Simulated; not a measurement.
**NbRu under changes of volume**

One of the cells (16.139 Å³/atom); the others are scaled copies at fixed shape and fractional positions:

```
Ru Nb
1.0
     3.18400    0.00000    0.00000
     0.00000    3.18400    0.00000
     0.00000    0.00000    3.18400
Ru Nb
1 1
Direct
  0.50000 0.50000 0.50000
  0.00000 0.00000 0.00000
```

| Quantity | Value |
| --- | --- |
| Program | unnamed code |
| Functional | PBEsol |
| Potentials or basis | built-in PAW |
| Cutoff | 420 eV (not typed: the program's choice for these potentials) |
| k mesh | 8 × 8 × 8 |
| Occupations | fermi-dirac, width 0.05 eV |
| Spin | no spin polarisation |

```tsv
volume (Å³/atom)	energy over the lowest point (meV/atom)	pressure (GPa)
15.171	4.78	5.3
15.494	0.00	-0.2
15.817	5.71	-5.2
16.139	20.86	-9.6
16.462	?	?
16.785	75.65	-17.1
17.108	113.60	-20.3
```

Q: What does the run at 16.462 Å³/atom give?

A: Energy over the lowest point 44.46 meV/atom; pressure -13.6 GPa.

Worked out: A Birch-Murnaghan fit of order 3 (a polynomial in V^(-2/3)) to the other rows has its minimum at 15.47 Å³/atom with B0 = V·E''(V) = 252 GPa and B' = 4.3. It gives 44.47 meV/atom at 16.462 Å³/atom, against the run's 44.46, and -dE/dV = -13.7 GPa, against -13.6.

Energies are extrapolated to zero smearing.

Caveats: the PAW data sets come from PBE, with cores solved anew for the run's functional, which leaves a small shift of forces and pressure.

Run times: 7 timed runs behind this (PBEsol single point; inputs of 2 atoms) took 1.4 to 1.6 s of wall time each (median 1.5 s), on one thread of Intel Xeon at 2.3 GHz. Launch command: `dft run input.yaml --threads 1 --pin off --max-ram 3584MiB --backend cpu --events-out ev --progress --plain --runs-dir out`. The hosts were shared, and the program was a development build.
